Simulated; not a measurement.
**AgBr: a single-point run**

Wanted: a converged single-point run for AgBr, and a check of what comes out. The structure is shown as the input types it.

The COD entry's cell or inner coordinates are ideal or old and differ from later refinements, so a difference from it is no clean test against experiment.

Computed with an electronic-structure code (density functional or hybrid calculation with the settings of its input, plane waves (as first typed), unless a step's input says otherwise).

2 further runs of the same task are left out: 1 for a known fault of the program, 1 that didn't finish.

**1. The system as given**

The structure is cubic, space group Fm-3m (No. 225). Conventional cell: a = 5.786 Å, b = 5.786 Å, c = 5.786 Å, α = 90.00°, β = 90.00°, γ = 90.00°. Ag (site symmetry m-3m) has 6 Br at 2.89 Å as nearest neighbours. Around Br (site symmetry m-3m) lie 6 Ag at 2.89 Å.

Coordinates:

```cif
data_structure
_symmetry_space_group_name_H-M 'Fm-3m'
_symmetry_Int_Tables_number 225
_cell_length_a 5.7855
_cell_length_b 5.7855
_cell_length_c 5.7855
_cell_angle_alpha 90.000
_cell_angle_beta 90.000
_cell_angle_gamma 90.000
_cell_volume 193.65
loop_
_atom_site_label
_atom_site_type_symbol
_atom_site_symmetry_multiplicity
_atom_site_Wyckoff_symbol
_atom_site_fract_x
_atom_site_fract_y
_atom_site_fract_z
_atom_site_occupancy
Ag1 Ag 4 a 0.00000 0.00000 0.00000 1
Br1 Br 4 b 0.50000 0.00000 0.00000 1
```

**2. The calculation**

File input.yaml:

```yaml
crystal:
  lattice:
    - [0.0, 2.8927622861, 2.8927622861]
    - [2.8927622861, 0.0, 2.8927622861]
    - [2.8927622861, 2.8927622861, 0.0]
  atoms:
    - { symbol: Ag, position: [0.0, 0.0, 0.0] }
    - { symbol: Br, position: [0.5, 0.5, 0.5] }
kpoints:
  mp_grid: { grid: [6, 6, 6] }
hamiltonian:
  xc: pbe
scf:
  occupations: { method: fixed }
  n_extra_bands: 4
  max_iter: 93
output:
  forces: true
  stress: true
  eigenvalues: true
basis:
  ecutwfc: 160
```

Run with:

```bash
> dft run input.yaml --threads 4 --pin off --max-ram 3686MiB --backend cpu --events-out ev --progress --plain --runs-dir out
```

Q: Will this input give a usable result? If not, why, and what should change?

The run converged and reported no error, with warnings (cutoff below recommended, metallic iterate). Its log warns: «basis.ecutwfc = 160 eV is below the records' recommended 420 eV ...»

In the input, basis.ecutwfc is 160. With so few plane waves the basis is incomplete by a wide margin. The potentials' recommended cutoff is 420 eV.

To check: delete basis.ecutwfc (the default then holds).

Of two timed runs behind this (inputs of 2 atoms), the shorter took 0.27 s of wall time and the longer 0.41 s, on 4 threads of Arm Neoverse V1. Among them: PBE single point, 0.41 s. The hosts were shared, and the program was a development build.
